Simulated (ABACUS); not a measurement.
# Ge2Mo (I4/mmm) in ABACUS: reference runs

How does Ge2Mo come out in PBE? The cell is run as given and disturbed.

All numbers are computed with ABACUS 3.10.1; they aren't measurements. Logs are shortened: lines on timing, memory, paths and dates and some standing lists are left out, and cuts for length are marked.

## (1) The crystal as given

The structure is tetragonal, space group I4/mmm (No. 139). The conventional cell has a = 3.320 Å, b = 3.320 Å, c = 8.186 Å, α = 90.00°, β = 90.00°, γ = 90.00°. Mo (site symmetry 4/mmm) has 10 Ge at 2.70 to 2.77 Å as nearest neighbours. Ge (site symmetry 4mm) has 5 Ge at 2.65 to 2.76 Å and 5 Mo at 2.70 to 2.77 Å as nearest neighbours.

The cell comes from a database or a generator and needn't be the stable form of this composition.

## (2) Single point, PBE

File INPUT:

```
INPUT_PARAMETERS
suffix              Ge2Mo
calculation         scf
basis_type          pw
pseudo_dir          ./
symmetry            1
dft_functional      pbe
ecutwfc             81
pseudo_rcut         10
nspin               1
nbands              26
ks_solver           dav
smearing_method     fd
smearing_sigma      0.00367493
scf_thr             1e-08
scf_nmax            100
mixing_type         broyden
mixing_beta         0.7
cal_force           1
cal_stress          1
kpar                4
```

File STRU:

```
ATOMIC_SPECIES
Mo 95.9500 Mo.upf
Ge 72.6300 Ge.upf

LATTICE_CONSTANT
1.8897261246

LATTICE_VECTORS
-1.6600964644 1.6600964644 4.0931896642
1.6600964644 -1.6600964644 4.0931896642
1.6600964644 1.6600964644 -4.0931896642

ATOMIC_POSITIONS
Direct

Mo
0.0
1
0.0000000000 0.0000000000 0.0000000000 1 1 1

Ge
0.0
2
0.3383257100 0.3383257100 0.0000000000 1 1 1
0.6616742900 0.6616742900 0.0000000000 1 1 1
```

File KPT:

```
K_POINTS
0
Gamma
11 11 11 0 0 0
```

Potentials or basis: PseudoDojo NC SR 0.4.1 PBE standard, plane waves.

Command:

```sh
OMP_NUM_THREADS=1 mpirun -np 4 abacus > log
```

running log:

```text
ABACUS v3.10.1

               Atomic-orbital Based Ab-initio Computation at UStc

 ------------------------------------------------------------------------------------

 READING GENERAL INFORMATION
                           global_out_dir = OUT.Ge2Mo/
                           global_in_card = INPUT
                               pseudo_dir = ./
[... 8 lines left out ...]

 READING ATOM TYPE 1
                               atom label = Mo
                      L=0, number of zeta = 1
                      L=1, number of zeta = 1
                      L=2, number of zeta = 1
             number of atom for this type = 1

 READING ATOM TYPE 2
                               atom label = Ge
                      L=0, number of zeta = 1
                      L=1, number of zeta = 1
                      L=2, number of zeta = 1
             number of atom for this type = 2

                        TOTAL ATOM NUMBER = 3
DIRECT COORDINATES
    atom                   x                   y                   z     mag                  vx                  vy                  vz
taud_Mo1            0.0000000000        0.0000000000        0.0000000000  0.0000        0.0000000000        0.0000000000        0.0000000000
taud_Ge1            0.3383257100        0.3383257100        0.0000000000  0.0000        0.0000000000        0.0000000000        0.0000000000
taud_Ge2            0.6616742900        0.6616742900        0.0000000000  0.0000        0.0000000000        0.0000000000        0.0000000000

                          Volume (Bohr^3) = 304.498
                             Volume (A^3) = 45.122

 Lattice vectors: (Cartesian coordinate: in unit of a_0)
              -1.6601             +1.6601            +4.09319
              +1.6601             -1.6601            +4.09319
              +1.6601             +1.6601            -4.09319
 Reciprocal vectors: (Cartesian coordinate: in unit of 2 pi/a_0)
                   +0           +0.301187           +0.122154
            +0.301187                  +0           +0.122154
            +0.301187           +0.301187                  +0
 The esolver type has been set to : ksdft_pw

                PAO radial cut off (Bohr) = 10

 Read in pseudopotential file is Mo.upf
                     pseudopotential type = NC
          exchange-correlation functional = PBE
                 nonlocal core correction = 1
                        valence electrons = 14
                                     lmax = 2
                           number of zeta = 4
[... 7 lines left out ...]
                PAO radial cut off (Bohr) = 10

 Read in pseudopotential file is Ge.upf
                     pseudopotential type = NC
          exchange-correlation functional = PBE
                 nonlocal core correction = 1
                        valence electrons = 14
                                     lmax = 2
                           number of zeta = 3
                     number of projectors = 6
                           L of projector = 0
                           L of projector = 0
                           L of projector = 1
                           L of projector = 1
                           L of projector = 2
                           L of projector = 2
     initial pseudo atomic orbital number = 28

 SETUP THE ELECTRONS NUMBER
            electron number of element Mo = 14
      total electron number of element Mo = 14
            electron number of element Ge = 14
      total electron number of element Ge = 28
            AUTOSET number of electrons:  = 42
                           occupied bands = 21
                                   NBANDS = 26
                                   NLOCAL = 27

%%%%%%%%%%%%%%%%%%%%%%%%%%%%%%%%%%%%%%%%%%%%%%%%%%%%%%%%%%%%%%%%%%%%%%%%%%%%%%%%%%%%%%%%%%%%%%%%%%%%%%%%%%
 Warning: the number of valence electrons in pseudopotential > 6 for Mo: [Kr] 4d5 5s1
 Warning: the number of valence electrons in pseudopotential > 4 for Ge: [Ar] 3d10 4s2 4p2
 Pseudopotentials with additional electrons can yield (more) accurate outcomes, but may be less efficient.
 If you're confident that your chosen pseudopotential is appropriate, you can safely ignore this warning.
%%%%%%%%%%%%%%%%%%%%%%%%%%%%%%%%%%%%%%%%%%%%%%%%%%%%%%%%%%%%%%%%%%%%%%%%%%%%%%%%%%%%%%%%%%%%%%%%%%%%%%%%%%

 SETUP THE PLANE WAVE BASIS
 energy cutoff for charge/potential (unit:Ry) = 324
            fft grid for charge/potential = [ 54, 54, 54 ]
                        fft grid division = [ 1, 1, 1 ]
        big fft grid for charge/potential = [ 54, 54, 54 ]
                                     nbxx = 157464
                                     nrxx = 157464

 SETUP PLANE WAVES FOR CHARGE/POTENTIAL
                    number of plane waves = 29893
                         number of sticks = 1773

 PARALLEL PW FOR CHARGE/POTENTIAL
     PROC   COLUMNS(POT)             PW
        1           1773          29893
 --------------- sum -------------------
        1           1773          29893
                            number of |g| = 1883
                                  max |g| = 29.297
[... 44 lines left out ...]
(for reciprocal lattice: )
                             BRAVAIS TYPE = 6
                     BRAVAIS LATTICE NAME = 06. Tetrogonal I (body-centered)
                                    ibrav = 6
                       right hand lattice = 1
(for k-lattice: )
                             BRAVAIS TYPE = 6
                     BRAVAIS LATTICE NAME = 06. Tetrogonal I (body-centered)
                                    ibrav = 6
                       right hand lattice = 1
                        ROTATION MATRICES = 16
                               nkstot_ibz = 126
K-POINTS REDUCTION ACCORDING TO SYMMETRY
     IBZ    DIRECT_X    DIRECT_Y    DIRECT_Z  WEIGHT  ibz2bz
       1  0.00000000  0.00000000  0.00000000  0.0008       0
       2 -0.09090909  0.00000000  0.09090909  0.0060       1
       3 -0.18181818  0.00000000  0.18181818  0.0060       2
       4 -0.27272727  0.00000000  0.27272727  0.0060       3
       5 -0.36363636  0.00000000  0.36363636  0.0060       4
       6 -0.45454545  0.00000000  0.45454545  0.0060       5
[... 22 lines left out ...]
      29 -0.27272727  0.36363636 -0.09090909  0.0120      40
      30 -0.27272727  0.27272727  0.00000000  0.0030      41
[... 96 further k points ...]

                               nkstot now = 126
[... K-POINTS DIRECT COORDINATES: 126 rows ...]

           k-point number in this process = 32
       minimum distributed K point number = 31
[... stars of the k points ...]

[... K-POINTS CARTESIAN COORDINATES: 32 rows ...]

[... K-POINTS DIRECT COORDINATES: 32 rows ...]

 SETUP PLANE WAVES FOR WAVE FUNCTIONS
     energy cutoff for wavefunc (unit:Ry) = 81
              fft grid for wave functions = [ 54, 54, 54 ]
                    number of plane waves = 5289
                         number of sticks = 559

 PARALLEL PW FOR WAVE FUNCTIONS
     PROC   COLUMNS(POT)             PW
        1            559           5289
 --------------- sum -------------------
        1            559           5289

 SETUP NONLOCAL PSEUDOPOTENTIALS IN PLANE WAVE BASIS
 Mo non-local projectors:
 projector 1 L=0
 projector 2 L=0
 projector 3 L=1
 projector 4 L=1
 projector 5 L=2
 projector 6 L=2
 Ge non-local projectors:
 projector 1 L=0
 projector 2 L=0
 projector 3 L=1
 projector 4 L=1
 projector 5 L=2
 projector 6 L=2
      TOTAL NUMBER OF NONLOCAL PROJECTORS = 54

 Init Non-Local PseudoPotential table :
 Init Non-Local-Pseudopotential done.

                                     npwx = 3775

 Make real space PAO into reciprocal space.
       max mesh points in Pseudopotential = 1001
     dq(describe PAO in reciprocal space) = 0.01
                                    max q = 1084

 number of pseudo atomic orbitals for Mo is 4
WARNING: norm of atomic wavefunction # 3 of atomic type Mo is 0.999963, renormalized
WARNING: norm of atomic wavefunction # 4 of atomic type Mo is 0.999469, renormalized

 number of pseudo atomic orbitals for Ge is 3
WARNING: norm of atomic wavefunction # 3 of atomic type Ge is 0.999795, renormalized

 -------------------------------------------
 SELF-CONSISTENT
 -------------------------------------------
                                 init_chg = atomic

 PW ALGORITHM --------------- ION=   1  ELEC=   1--------------------------------

 Notice: Threshold on eigenvalues was too large.
 hsover_error=0.42 > DRHO=0.231966
 Origin diag ethr = 0.01
 New diag ethr = 0.0005523

 Density error is 0.231053623741
                          Error Threshold = 0.000552299559579
----------------------------------------------------------
     Energy           Rydberg                 eV
----------------------------------------------------------
 E_KohnSham     -497.7720189758      -6772.5357630349
 E_Harris       -501.3855894851      -6821.7009120863
 E_Fermi        1.3835092154         18.8236085644
----------------------------------------------------------
[... 63 lines left out ...]
 Density error is 9.34207942805e-09
                          Error Threshold = 2.56462955502e-10
----------------------------------------------------------
     Energy           Rydberg                 eV
----------------------------------------------------------
 E_KohnSham     -497.8715203848      -6773.8895491565
 E_KS(sigma->0) -497.8712981094      -6773.8865249448
 E_Harris       -497.8716123221      -6773.8908000277
 E_band         -9.5898348721        -130.4763971399
 E_one_elec     -122.9879753442      -1673.3372501640
 E_Hartree      96.7142660148        1315.8650956887
 E_xc           -108.2182568635      -1472.3849209705
 E_Ewald        -363.3791096412      -4944.0264252873
 E_entropy(-TS) -0.0004445508        -0.0060484233
 E_descf        0.0000000000         0.0000000000
 E_exx          0.0000000000         0.0000000000
 E_Fermi        1.3311119686         18.1107074490
----------------------------------------------------------

 charge density convergence is achieved
 final etot is -6773.8895492 eV
 EFERMI = 18.110707449 eV

 STATE ENERGY(eV) AND OCCUPATIONS    NSPIN == 1
 1/32 kpoint (Cartesian) = 0.0000 0.0000 0.0000 (3695 pws)
       1       -42.7325     0.00150263
       2       -16.8461     0.00150263
       3       -16.8137     0.00150263
       4       -16.8137     0.00150263
       5       -6.65160     0.00150263
       6       -6.64959     0.00150263
[... 158 lines left out ...]
      25        21.9417    6.37198e-36
      26        24.4042    2.60093e-57

[... levels at 26 further k points ...]

------------------------------------------------------------------------------------------
 TOTAL-FORCE (eV/Angstrom)
------------------------------------------------------------------------------------------
                       Mo1         0.0000000000         0.0000000000         0.0000000000
                       Ge1         0.0000000000         0.0000000000        -0.1120352328
                       Ge2         0.0000000000         0.0000000000         0.1120352328
------------------------------------------------------------------------------------------

----------------------------------------------------------------
 TOTAL-STRESS (KBAR)
----------------------------------------------------------------
        34.4785948164        -0.0000000000        -0.0000000000
        -0.0000000000        34.4785948164         0.0000000000
         0.0000000000         0.0000000000        57.6720151278
----------------------------------------------------------------
 TOTAL-PRESSURE: 42.209735 KBAR

 --------------------------------------------
 !FINAL_ETOT_IS -6773.8895491565035627 eV
 --------------------------------------------
```

Wall time 75 s (4 MPI ranks of AMD EPYC 7R43 (Zen 3), shared host); peak memory 0.6 GiB.

Results:

```yaml
Free_energy: -6773.8895 eV
Pressure: 4.2 GPa
Largest_force: 0.112 eV/Å
Band_gap_on_the_k_mesh: none (metal or under the smearing width)
```

Forces on the atoms (eV/Å):
```
Mo   0.000  0.000  0.000
Ge   0.000  0.000 -0.112
Ge   0.000  0.000  0.112
```

Stress tensor (GPa, compression positive):
```
3.45 0.00 0.00
0.00 3.45 0.00
0.00 0.00 5.77
```

## (3) Single point, PBE (atoms moved at random, drawn with an rms of 0.05 Å)

INPUT is that of step 2.

File STRU:

```
ATOMIC_SPECIES
Mo 95.9500 Mo.upf
Ge 72.6300 Ge.upf

LATTICE_CONSTANT
1.8897261246

LATTICE_VECTORS
-1.6600964644 1.6600964644 4.0931896642
1.6600964644 -1.6600964644 4.0931896642
1.6600964644 1.6600964644 -4.0931896642

ATOMIC_POSITIONS
Direct

Mo
0.0
1
0.0163430000 -0.0053800000 0.0076710000 1 1 1

Ge
0.0
2
0.3316910000 0.3260020000 -0.0176360000 1 1 1
0.6636360000 0.6654880000 0.0099850000 1 1 1
```

KPT is that of step 2.

Potentials or basis: PseudoDojo NC SR 0.4.1 PBE standard, plane waves.

Command:

```sh
OMP_NUM_THREADS=1 mpirun -np 4 abacus > log
```

It took 7.5 min on 4 MPI ranks of AMD EPYC 7R43 (Zen 3), shared host; peak memory 1.5 GiB.

The run converged. Its results:

- Free energy: -6773.8630 eV
- Pressure: 4.7 GPa
- Largest force: 0.491 eV/Å
- Band gap on the k mesh: none (metal or under the smearing width)

Forces in eV/Å, atoms in the order of the input:
```
Mo   0.129 -0.390 -0.213
Ge   0.222  0.335 -0.126
Ge  -0.351  0.054  0.339
```

Stress tensor (GPa, compression positive):
```
 3.90  0.02 -0.20
 0.02  3.86  0.07
-0.20  0.07  6.32
```

Levels at points of the mesh, in eV from the Fermi level:
| k point | band 17 | band 18 | band 19 | band 20 | band 21 | band 22 | band 23 | band 24 | band 25 | band 26 |
| --- | --- | --- | --- | --- | --- | --- | --- | --- | --- | --- |
| (0.00, 0.00, 0.00) | -4.64 | -2.63 | -2.29 | -2.28 | 0.38 | 2.80 | 3.53 | 3.63 | 3.68 | 4.77 |
